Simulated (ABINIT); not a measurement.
# TiAs (P6_3/mmc) in ABINIT: notebook

Runs on TiAs. Level: PBEsol. Tasks: relaxation of cell and atoms, single point.

Everything below comes from runs of ABINIT 10.8.3 (patched build). Logs are shortened: lines on timing, memory, paths and dates and some standing lists are left out, and cuts for length are marked. The log counts tension as positive stress, the text compression.

## (1) The crystal as given

Symmetry: P6_3/mmc, No. 194, hexagonal system. Conventional cell: a = 3.680 Å, b = 3.680 Å, c = 6.024 Å, α = 90.00°, β = 90.00°, γ = 120.00°. As (site symmetry -6m2) is surrounded by 6 Ti at 2.60 Å. Ti (site symmetry -3m) is surrounded by 6 As at 2.60 Å.

The cell is a database's computed one.

## (2) Relaxation of cell and atoms, PBEsol

File run.abi:

```
# Pseudopotentials
pp_dirpath "./"
pseudos "As.upf, Ti.upf"

# Structure
acell 3.6801875022 3.6801875022 6.02366704 Angstrom
rprim
     1.0000000000     0.0000000000     0.0000000000
    -0.5000000000     0.8660254038     0.0000000000
     0.0000000000     0.0000000000     1.0000000000
ntypat 2
znucl 33 22
natom 4
typat 1 1 2 2
chkprim 0
chksymtnons 0
tolsym 1.0e-6
xred
            1/3            2/3            1/4
            2/3            1/3            3/4
            0.0            0.0            0.0
            0.0            0.0            1/2

# Plane-wave basis
ecut 42.0
ecutsm 0.5

# k points
kptopt 1
ngkpt 6 6 4
nshiftk 1
shiftk 0.0 0.0 0.0

# Exchange and correlation
ixc -116133

# Bands and occupations
nband 33
occopt 3
tsmear 0.05 eV

# SCF cycle
nstep 80
tolvrs 1.0e-12

# Output
iomode 3
prteig 0
prtebands 0
prtwf 0
prtden 0

# Relaxation
ionmov 2
optcell 2
ntime 50
tolmxf 2.0e-5
dilatmx 1.08
```

Potentials or basis: PseudoDojo NC SR PBEsol v0.4.1 standard.

The run is started by

```bash
mpirun --bind-to none -np 4 abinit run.abi > log 2>&1
```

run.abo:

```text
.Version 10.8.3 of ABINIT
 Symmetries : space group P6_3/m m c (#194); Bravais hP (primitive hexag.)
================================================================================
 Values of the parameters that define the memory need of the present run
     intxc =       0    ionmov =       2      iscf =       7    lmnmax =       6
     lnmax =       6     mgfft =      72  mpssoang =       3    mqgrid =    3587
     natom =       4  nloc_mem =       1    nspden =       1   nspinor =       1
    nsppol =       1      nsym =      24    n1xccc =    2501    ntypat =       2
    occopt =       3   xclevel =       2
       mpw =        7836          nfft =      145800          nkpt =          21
================================================================================
================================================================================

--------------------------------------------------------------------------------
------------- Echo of variables that govern the present computation ------------
--------------------------------------------------------------------------------
 -outvars: echo values of preprocessed input variables --------
            acell      6.9545464711E+00  6.9545464711E+00  1.1383080979E+01 Bohr
              amu      7.49215900E+01  4.78800000E+01
          chkprim           0
      chksymtnons           0
          dilatmx      1.08000000E+00
             ecut      4.20000000E+01 Hartree
           ecutsm      5.00000000E-01 Hartree
           ionmov           2
              ixc     -116133
         kptrlatt        6    0    0      0    6    0      0    0    4
          kptrlen      4.17272788E+01
            natom           4
            nband          33
            ngfft          45      45      72
             nkpt          21
            nstep          80
             nsym          24
            ntime          50
           ntypat           2
           occopt           3
          optcell           2
           prtden           0
        prtebands           0
           prteig           0
            prtwf           0
            rprim      1.0000000000E+00  0.0000000000E+00  0.0000000000E+00
                      -5.0000000000E-01  8.6602540380E-01  0.0000000000E+00
                       0.0000000000E+00  0.0000000000E+00  1.0000000000E+00
          spgroup         194
           tolmxf      2.00000000E-05
           tolsym      1.00000000E-06
           tolvrs      1.00000000E-12
           tsmear      1.83746611E-03 Hartree
            typat      1  1  2  2
           xangst      2.9286222286E-16  2.1247572451E+00  1.5059167600E+00
                       1.8400937511E+00  1.0623786226E+00  4.5177502800E+00
                       0.0000000000E+00  0.0000000000E+00  0.0000000000E+00
                       0.0000000000E+00  0.0000000000E+00  3.0118335200E+00
            xcart      5.5342939384E-16  4.0152092773E+00  2.8457702448E+00
                       3.4772732356E+00  2.0076046386E+00  8.5373107344E+00
                       0.0000000000E+00  0.0000000000E+00  0.0000000000E+00
                       0.0000000000E+00  0.0000000000E+00  5.6915404896E+00
             xred      3.3333333333E-01  6.6666666667E-01  2.5000000000E-01
                       6.6666666667E-01  3.3333333333E-01  7.5000000000E-01
                       0.0000000000E+00  0.0000000000E+00  0.0000000000E+00
                       0.0000000000E+00  0.0000000000E+00  5.0000000000E-01
            znucl       33.00000   22.00000

================================================================================

 chkinp: Checking input parameters for consistency.

================================================================================
== DATASET  1 ==================================================================

--- !DatasetInfo
iteration_state: {dtset: 1, }
dimensions: {natom: 4, nkpt: 21, mband: 33, nsppol: 1, nspinor: 1, nspden: 1, mpw: 7836, }
cutoff_energies: {ecut:  42.0, pawecutdg:  -1.0, }
electrons: {nelect:   5.40000000E+01, charge:   0.00000000E+00, occopt:   3.00000000E+00, tsmear:   1.83746611E-03, }
meta: {optdriver: 0, ionmov: 2, optcell: 2, iscf: 7, paral_kgb: 0, }
...

 Real(R)+Recip(G) space primitive vectors, cartesian coordinates (Bohr,Bohr^-1):
 R(1)=  6.9545465  0.0000000  0.0000000  G(1)=  0.1437908  0.0830177  0.0000000
 R(2)= -3.4772732  6.0228139  0.0000000  G(2)=  0.0000000  0.1660353  0.0000000
 R(3)=  0.0000000  0.0000000 11.3830810  G(3)=  0.0000000  0.0000000  0.0878497
 Unit cell volume ucvol=  4.7679104E+02 bohr^3
 Angles (23,13,12)=  9.00000000E+01  9.00000000E+01  1.20000000E+02 degrees

 getcut: wavevector=  0.0000  0.0000  0.0000  ngfft=  45  45  72
         ecut(hartree)=     48.989   => boxcut(ratio)=   2.00752

--- Pseudopotential description ------------------------------------------------
- pspini: atom type   1  psp file is ./As.upf
  33.00000  15.00000  180301                  znucl, zion, pspdat
12 -116133 2 -1 1342                          pspcod,pspxc,lmax,lloc,mmax
     nproj     2     2     2

- pspini: atom type   2  psp file is ./Ti.upf
  22.00000  12.00000  180301                  znucl, zion, pspdat
12 -116133 2 -1 1586                          pspcod,pspxc,lmax,lloc,mmax
     nproj     2     2     2

   4.70456158E+03                                ecore*ucvol(ha*bohr**3)
--------------------------------------------------------------------------------

================================================================================

=== [ionmov= 2] Broyden-Fletcher-Goldfarb-Shanno method (forces)
================================================================================

--- Iteration: ( 1/50) Internal Cycle: (1/1)
--------------------------------------------------------------------------------

---SELF-CONSISTENT-FIELD CONVERGENCE--------------------------------------------
[... 724 lines left out ...]
 Difference of energy with previous step (new-old):
           Absolute (Ha)=-9.97775E-08
           Relative     =-3.01798E-10

 At Broyd/MD step   6, gradients are converged :
  max grad (force/stress) = 2.5435E-06 < tolmxf= 2.0000E-05 ha/bohr (free atoms)

================================================================================

 ----iterations are completed or convergence reached----

 Mean square residual over all n,k,spin=   23.087E-09; max=  15.735E-06
 reduced coordinates (array xred) for    4 atoms
       0.333333333333      0.666666666667      0.250000000000
       0.666666666667      0.333333333333      0.750000000000
       0.000000000000      0.000000000000     -0.000000000000
       0.000000000000      0.000000000000      0.500000000000
 rms dE/dt=  0.0000E+00; max dE/dt=  0.0000E+00; dE/dt below (all hartree)
    1       0.000000000000      0.000000000000      0.000000000000
    2       0.000000000000      0.000000000000      0.000000000000
    3       0.000000000000      0.000000000000      0.000000000000
    4       0.000000000000      0.000000000000      0.000000000000

 cartesian coordinates (angstrom) at end:
    1      0.00000000000000     2.08424184240616     1.51473174686314
    2      1.80500638312178     1.04212092120308     4.54419524058943
    3      0.00000000000000     0.00000000000000    -0.00000000000000
    4      0.00000000000000     0.00000000000000     3.02946349372629

 cartesian forces (hartree/bohr) at end:
    1     -0.00000000000000    -0.00000000000000    -0.00000000000000
    2     -0.00000000000000    -0.00000000000000    -0.00000000000000
    3     -0.00000000000000    -0.00000000000000    -0.00000000000000
    4     -0.00000000000000    -0.00000000000000    -0.00000000000000
 frms,max,avg= 0.0000000E+00 0.0000000E+00   0.000E+00  0.000E+00  0.000E+00 h/b

 cartesian forces (eV/Angstrom) at end:
    1     -0.00000000000000    -0.00000000000000    -0.00000000000000
    2     -0.00000000000000    -0.00000000000000    -0.00000000000000
    3     -0.00000000000000    -0.00000000000000    -0.00000000000000
    4     -0.00000000000000    -0.00000000000000    -0.00000000000000
 frms,max,avg= 0.0000000E+00 0.0000000E+00   0.000E+00  0.000E+00  0.000E+00 e/A
 length scales=  6.821935439231  6.821935439323 11.449712623157 bohr
              =  3.610012766244  3.610012766292  6.058926987453 angstroms
 Fermi (or HOMO) energy (hartree) =   0.32036   Average Vxc (hartree)=  -0.43886
 Eigenvalues (hartree) for nkpt=  21  k points:
 kpt#   1, nband= 33, wtk=  0.00694, kpt=  0.0000  0.0000  0.0000 (reduced coord)
  -1.77384   -1.77285   -0.98019   -0.98019   -0.97989   -0.97989   -0.97922   -0.97922
  -0.97922   -0.97920   -0.97880   -0.97880   -0.90691   -0.90691   -0.90687   -0.90581
  -0.90581   -0.89677   -0.15441   -0.07647    0.09582    0.21891    0.21891    0.27056
   0.31656    0.31656    0.32013    0.32013    0.34772    0.35997    0.35997    0.37881
   0.37881
      occupation numbers for kpt#   1
   2.00000    2.00000    2.00000    2.00000    2.00000    2.00000    2.00000    2.00000
   2.00000    2.00000    2.00000    2.00000    2.00000    2.00000    2.00000    2.00000
   2.00000    2.00000    2.00000    2.00000    2.00000    2.00000    2.00000    2.00000
   1.77542    1.77542    1.06130    1.06130    0.00000    0.00000    0.00000    0.00000
   0.00000
 prteigrs : prtvol=0 or 1, do not print more k-points.

--- !EnergyTerms
iteration_state     : {dtset: 1, itime: 6, icycle: 1, }
comment             : Components of total free energy in Hartree
kinetic             :  1.99412035792468E+02
hartree             :  7.96916789525275E+01
xc                  : -6.44638199290155E+01
Ewald energy        : -2.13304647051773E+02
psp_core            :  1.01948004515554E+01
local_psp           : -2.38626694957846E+02
non_local_psp       : -1.03513006870740E+02
internal            : -3.30609653612824E+02
'-kT*entropy'       : -8.73927997161785E-04
total_energy        : -3.30610527540821E+02
total_energy_eV     : -8.99637076190082E+03
band_energy         : -3.48804382254597E+01
...

 Cartesian components of stress tensor (hartree/bohr^3)
  sigma(1 1)=  6.29300556E-09  sigma(3 2)=  0.00000000E+00
  sigma(2 2)=  6.29221163E-09  sigma(3 1)=  0.00000000E+00
  sigma(3 3)= -2.54349022E-08  sigma(2 1)=  0.00000000E+00

-Cartesian components of stress tensor (GPa)         [Pressure=  1.2602E-04 GPa]
- sigma(1 1)=  1.85146616E-04  sigma(3 2)=  0.00000000E+00
- sigma(2 2)=  1.85123257E-04  sigma(3 1)=  0.00000000E+00
- sigma(3 3)= -7.48320659E-04  sigma(2 1)=  0.00000000E+00

== END DATASET(S) ==============================================================
================================================================================

 -outvars: echo values of variables after computation  --------
            acell      6.8219354392E+00  6.8219354393E+00  1.1449712623E+01 Bohr
           etotal     -3.3061052754E+02
            fcart     -0.0000000000E+00 -0.0000000000E+00 -0.0000000000E+00
                      -0.0000000000E+00 -0.0000000000E+00 -0.0000000000E+00
                      -0.0000000000E+00 -0.0000000000E+00 -0.0000000000E+00
                      -0.0000000000E+00 -0.0000000000E+00 -0.0000000000E+00
            rprim      1.0000000000E+00  0.0000000000E+00  0.0000000000E+00
                      -4.9999999999E-01  8.6602540379E-01  0.0000000000E+00
                       0.0000000000E+00  0.0000000000E+00  1.0000000000E+00
           strten      6.2930055646E-09  6.2922116267E-09 -2.5434902236E-08
                       0.0000000000E+00  0.0000000000E+00  0.0000000000E+00
           xangst      1.3359730974E-16  2.0842418424E+00  1.5147317469E+00
                       1.8050063831E+00  1.0421209212E+00  4.5441952406E+00
                       6.4073158721E-28  6.6848359903E-28 -7.9092073272E-32
                       6.4073158721E-28  6.6848359903E-28  3.0294634937E+00
             xred      3.3333333333E-01  6.6666666667E-01  2.5000000000E-01
                       6.6666666667E-01  3.3333333333E-01  7.5000000000E-01
                       2.8439810038E-28  2.1382150748E-28 -1.3053808609E-32
                       2.8439810038E-28  2.1382150748E-28  5.0000000000E-01
 Calculation completed.
```

Wall time 7.7 min (4 MPI ranks of Intel Xeon 6975P-C (Granite Rapids), shared host); peak memory 0.48 GiB.

What came out:

- Free energy: -8996.3708 eV
- Relaxed volume: 17.10 Å³/atom
- Relaxed cell: a = 3.610 Å, b = 3.610 Å, c = 6.059 Å, α = 90.00°, β = 90.00°, γ = 120.00°
- Space group after relaxing (to 0.05 Å): P6_3/mmc (No. 194)
- Energy gained by relaxing: 8.0 meV/atom
- Ionic steps: 6
- Pressure after relaxing: 0.0 GPa
- Band gap on the k mesh: none (metal or under the smearing width)

Step by step:
```
step  energy change (eV)  largest force (eV/Å)  pressure (GPa)  volume (Å³)
   1              0.0000                0.0000           -3.60        70.65
   2             -0.0152                0.0000           -2.33        69.88
   3             -0.0275                0.0000            0.28        68.39
   4             -0.0284                0.0000            0.26        68.39
   5             -0.0321                0.0000            0.01        68.38
   6             -0.0321                0.0000            0.00        68.38
```

Final structure:
```yaml
crystal:
  lattice:
    - [3.61001, 0.00000, 0.00000]
    - [-1.80501, 3.12636, 0.00000]
    - [0.00000, 0.00000, 6.05893]
  atoms:
    - { symbol: As, position: [0.33333, 0.66667, 0.25000] }
    - { symbol: As, position: [0.66667, 0.33333, 0.75000] }
    - { symbol: Ti, position: [0.00000, 0.00000, 0.00000] }
    - { symbol: Ti, position: [0.00000, 0.00000, 0.50000] }
```

## (3) Single point, PBEsol (cell relaxed)

File run.abi:

```
# Pseudopotentials
pp_dirpath "./"
pseudos "As.upf, Ti.upf"

# Structure
acell 3.61001277 3.6100127703 6.05892699 Angstrom
rprim
     1.0000000000     0.0000000000     0.0000000000
    -0.4999999986     0.8660254046     0.0000000000
     0.0000000000     0.0000000000     1.0000000000
ntypat 2
znucl 33 22
natom 4
typat 1 1 2 2
xred
     0.3333333300     0.6666666700     0.2500000000
     0.6666666700     0.3333333300     0.7500000000
     0.0000000000     0.0000000000     0.0000000000
     0.0000000000     0.0000000000     0.5000000000
chkprim 0
chksymtnons 0
tolsym 1.0e-6

# Plane-wave basis
ecut 42.0

# k points
kptopt 1
ngkpt 6 6 4
nshiftk 1
shiftk 0.0 0.0 0.0

# Exchange and correlation
ixc -116133

# Bands and occupations
nband 33
occopt 3
tsmear 0.00183747

# SCF cycle
nstep 100
tolvrs 1.0e-10

# Output
iomode 3
prtwf 0
prtden 0
prteig 0
prtebands 0
prtvol 2
```

Potentials or basis: PseudoDojo NC SR PBEsol v0.4.1 standard.

The run is started by

```bash
mpirun --bind-to none -np 4 abinit run.abi > log 2>&1
```

Run time: 72 s. Hardware: 4 MPI ranks of Intel Xeon 6975P-C (Granite Rapids), shared host; peak memory 0.4 GiB.

It converged, with:

```yaml
Free_energy: -8996.3708 eV
Pressure: 0.0 GPa
Band_gap_on_the_k_mesh: none (metal or under the smearing width)
Valence_electrons_inside_the_program's_atomic_spheres: As 12.45; Ti 9.54
```

Levels at points of the mesh, in eV from the Fermi level:
```
           k point  band 25  band 26  band 27  band 28  band 29  band 30
(0.00, 0.00, 0.00)    -0.10    -0.10    -0.01    -0.01     0.74     1.08
(0.50, 0.00, 0.00)    -2.87    -1.52    -1.23     0.50     1.14     1.26
(0.00, 0.00, 0.50)    -1.88    -1.88     0.49     0.49     0.49     0.49
(0.50, 0.00, 0.50)    -2.23    -2.23    -0.34    -0.34     1.40     1.40
```
